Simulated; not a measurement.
# One run on VIr (P4/mmm): total moment held at 0.2 μB

Theory: DFT, PBEsol, all-electron LAPW, scalar-relativistic.

Command: `dft run input.yaml --threads 1 --pin off --max-ram 3072MiB --backend cpu --events-out ev --progress --plain --runs-dir out`

```yaml
crystal:
  lattice:
    - [2.7697372619, 0.0, 0.0]
    - [0.0, 2.7697372619, 0.0]
    - [0.0, 0.0, 3.651]
  atoms:
    - { symbol: V, position: [0.5, 0.5, 0.5], spin: 0.2 }
    - { symbol: Ir, position: [0.0, 0.0, 0.0] }
magnetization:
  spin_polarized: true
  initial_magnetization: 0.2
  spin_locking: { lock_magnetization: hard }
kpoints:
  mp_grid: { grid: [14, 14, 11] }
scf:
  occupations: { method: fermi_dirac, width: 0.08 }
  lower_state_search: "off"
hamiltonian:
  xc: pbesol
  pseudopotentials: { kind: all_electron, lapw: { basis_error: 0.0005 } }
output:
  forces: true
  stress: true
  eigenvalues: false
```

Log:

```
settings of this run that can trade accuracy for cost: output.eigenvalues: false. Do not mix this run's numbers with those of runs without the same settings; the input reference describes each key
LAPW: plane waves up to 8.724 Å⁻¹, error target 5.0e-4 eV per atom; small_component_spin mean_spin; V in spheres of 1.292 Å, 13 of its electrons in bands, Dirac shells []; Ir in spheres of 1.385 Å, 41 of its electrons in bands, Dirac shells [] (how accurate: hamiltonian.pseudopotentials.lapw.basis_error, Limitations)
Engine: dft
Pseudopotentials: kind: all_electron
Pseudopotential: V, LAPW, valence charge 13, lapw/all_electron/scalar/gaussian/V, Koelling and Harmon's equation, gaussian nucleus
Pseudopotential: Ir, LAPW, valence charge 41, lapw/all_electron/scalar/gaussian/Ir, Koelling and Harmon's equation, gaussian nucleus
Functional definition: PBEsol
  exchange = pbesol_x
  correlation = pbesol_c
Crystal: 2 atoms, lattice volume = 28.008 Å³
Basis set: ecut = 289.94608002459876 eV, 311 PW (Γ), exchange–correlation at level 2
Bands: 33, of which v1, the nominal top of the filled ones, is band 27 counted from 1 (26 counted from 0)
Symmetry: 16 space group operations
Space group: P4/mmm (ITA 123), of the structure as read, at distance tolerance 3.0e-5 Å
Magnetic group: BNS 123.339 (UNI 999), of the structure as read, at distance tolerance 3.0e-5 Å
k-points: 216 of 2156
Non-local potential: V, projectors of the file, none
Non-local potential: Ir, projectors of the file, none
Initial density: superposition of atomic densities (chi_scale 0.1, normalization cell)
Starting moments: Σ|m| = 0.2 μB on 1 of 2 sites
Initial wavefunctions: plane waves of lowest kinetic energy (no species holds an atomic orbital)
Functional: x = pbesol(κ = 0.804, μ = 0.12345679012345678), c = pbesol(β = 0.046)
iter 1 solved again at ethr=3.78e-4 eV; its pass at ethr=1.00e-1 eV (dr2=2.04e-1 eV) is discarded
SCF iter   1: F=—  HF=-510696.172206 eV  |F-HF|=—  |Δ(HF+E_count)|=         —  Δρ=1.63e-2 (↑1.63e-2 ↓1.54e-2)  dr2=2.05e-1  dr2_m=1.78e-4  M=0.200 μB ∫|m|=0.200 μB  β_m=0.30  ethr=3.78e-4  ⟨swp⟩=2.8  Hψ=93945  notcnv=0
preconditioner: auto → Kerker (q_TF=auto, 3.044 Å⁻¹)  [metal: Δε(μ)=0.011 eV  Ē_g=7.124 eV  σ=0.080 eV  W_gap=0.03  n_scr=14 (ndim 8)  ℏωp=26.3 eV  f_vac=0.000  D(μ)=2.04/eV (n_scr^D=20)]
spin=Collinear: Kerker preconditioning applied to the charge; magnetization (m = ρ↑ − ρ↓) channel mixes plain (no charge-response kernel on spin).
SCF iter   2: F=—  HF=-510695.779397 eV  |F-HF|=—  |Δ(HF+E_count)|=   3.93e-1  Δρ=1.26e-2 (↑1.20e-2 ↓1.26e-2)  dr2=3.15e-1  dr2_m=4.97e-5  M=0.200 μB ∫|m|=0.200 μB  β_m=0.30  ethr=3.78e-4  ⟨swp⟩=2.4  Hψ=44638  notcnv=0
[...]
the basis was enlarged: its passes take 2.5 MiB over the memory plan, 2 of 2 planned eigensolver slots
[...]
iter 7 solved again at ethr=1.35e-7 eV; its pass at ethr=1.62e-6 eV (dr2=7.28e-5 eV) is discarded
SCF iter   7: F=—  HF=-510695.680750 eV  |F-HF|=—  |Δ(HF+E_count)|=   1.32e-4  Δρ=2.16e-4 (↑1.99e-4 ↓2.16e-4)  dr2=7.28e-5  dr2_m=3.47e-8  M=0.200 μB ∫|m|=0.200 μB  β_m=0.80  ethr=1.35e-7  ⟨swp⟩=2.0  Hψ=71396  notcnv=0
SCF iter   8: F=—  HF=-510695.680735 eV  |F-HF|=—  |Δ(HF+E_count)|=   1.45e-5  Δρ=7.85e-5 (↑7.11e-5 ↓7.85e-5)  dr2=8.29e-6  dr2_m=9.05e-9  M=0.200 μB ∫|m|=0.200 μB  β_m=0.88  ethr=1.35e-7  ⟨swp⟩=2.0  Hψ=42163  notcnv=0
SCF iter   9: F=—  HF=-510695.680734 eV  |F-HF|=—  |Δ(HF+E_count)|=   1.43e-6  Δρ=1.73e-5 (↑1.73e-5 ↓1.56e-5)  dr2=3.28e-7  dr2_m=1.15e-9  M=0.200 μB ∫|m|=0.200 μB  β_m=0.94  ethr=1.54e-8  ⟨swp⟩=2.0  Hψ=42163  notcnv=0
SCF iter  10: F=—  HF=-510695.680734 eV  |F-HF|=—  |Δ(HF+E_count)|=   1.01e-7  Δρ=8.10e-6 (↑7.02e-6 ↓8.10e-6)  dr2=1.28e-7  dr2_m=9.91e-11  M=0.200 μB ∫|m|=0.200 μB  β_m=0.87  ethr=6.07e-10  ⟨swp⟩=2.0  Hψ=42163  notcnv=0
SCF iter  11: F=-510695.680734 eV  HF=-510695.680734 eV  |F-HF|=6.82e-8  |Δ(HF+E_count)|=   2.56e-8  Δρ=3.91e-6 (↑3.48e-6 ↓3.91e-6)  dr2=3.35e-8  dr2_m=1.37e-11  M=0.200 μB ∫|m|=0.200 μB  ethr=2.37e-10  ⟨swp⟩=2.0  Hψ=42163  notcnv=0
SCF 1 converged in 11 iterations: F = -510695.680734 eV  dr2 = 3.35e-8
SCF converged after 11 iterations
Stability checked in part: among states of this total moment the steps that led to this state did not find it unstable. No probe was made; neither looks for a lower state of another moment (fixed_total_moment; see scf.lower_state_search)
Magnetization: 0.2000 μB (27.1000 up, 26.9000 down)
Absolute magnetization: 0.2000 μB (∫|ρ↑−ρ↓|)
Spin contamination: 0.0019 ħ² per cell (⟨S²⟩ above its minimum at these occupations)
Per-site moments (μB) at R_I (Å): [(0.1662766701257965, 1.2924756496479661), (0.016482205496913593, 1.384868610313847)]
Free energy (F): -510695.680734 eV
Harris-Foulkes:  -510695.680734 eV  (|F-HF|=6.82e-8)
Internal energy: -510695.632798 eV  (E = F + TS)
E sigma→0 (E₀):  -510695.656766 eV
Entropy (-TS):   -0.047935 eV (-23.968 meV/atom)
Fermi energy:    24.097451 (↑ 24.127964, ↓ 24.066938) eV
--- Per-component energies (eV) ---
  E_band       = -3216.452313
  E_kinetic    = 574693.644456
  E_xc         = -10545.572452
  E_electrostatic = -1074843.704802  (all electrons and nuclei)
  E_smearing   = -0.047935  (= −TS)
  E_closure    = 0.000000  (closes the sum)
  E_atoms      = -510675.464249  (free atoms, spherical and without spin; not in F)
  Σ components = -510695.680734   (vs F -510695.680734, Δ=0.00e0)
  Basis errors (estimates in eV, not in F): energy 1.1e-4 per atom: plane waves 8.7e-5 (4.4e-5 summed), levels above the bands 5.5e-39, relativity 4.7e-9, radial functions 2.1e-5, core shells 2.2e-7; eigenvalues (radial functions only) 1.0e-6; not estimated: angular momenta, meshes, grids; target (lapw.basis_error) 5.0e-4; muffin-tin radii V 1.292 Å, Ir 1.385 Å
--- Forces (eV/Å), atoms counted from 1 ---
  atom   1  V      0.00000000    -0.00000000    -0.00000000
  atom   2  Ir     0.00000000     0.00000000     0.00000000
  max |Σ_I F_I| component: 3.90e-30 eV/Å
--- Stress (GPa, compression-positive) ---
      -11.872660      -0.000000       0.000000
       -0.000000     -11.872660      -0.000000
        0.000000      -0.000000      -8.916916
  P = ⅓ Tr σ = -10.8874 GPa (-108.874 kbar)
settings of this run that can trade accuracy for cost: output.eigenvalues: false. Do not mix this run's numbers with those of runs without the same settings; the input reference describes each key
```

Site moments (μB): V1 0.17, Ir2 0.02. Cell moment 0.20 μB.

The magnetic group in the log treats spin as a scalar label, without spin–orbit coupling.

The runs typed with the search for lower states off end where their start leads. Spin–orbit coupling is left out although heavy atoms are present. These are results for the start and cell typed. The real compound can order otherwise, in a larger cell, or not at all, since semilocal functionals at zero temperature often overstate magnetism.

It took 2.9 min on 1 thread of Arm Neoverse V1, with other jobs on the host, peak memory 1.3 GiB.
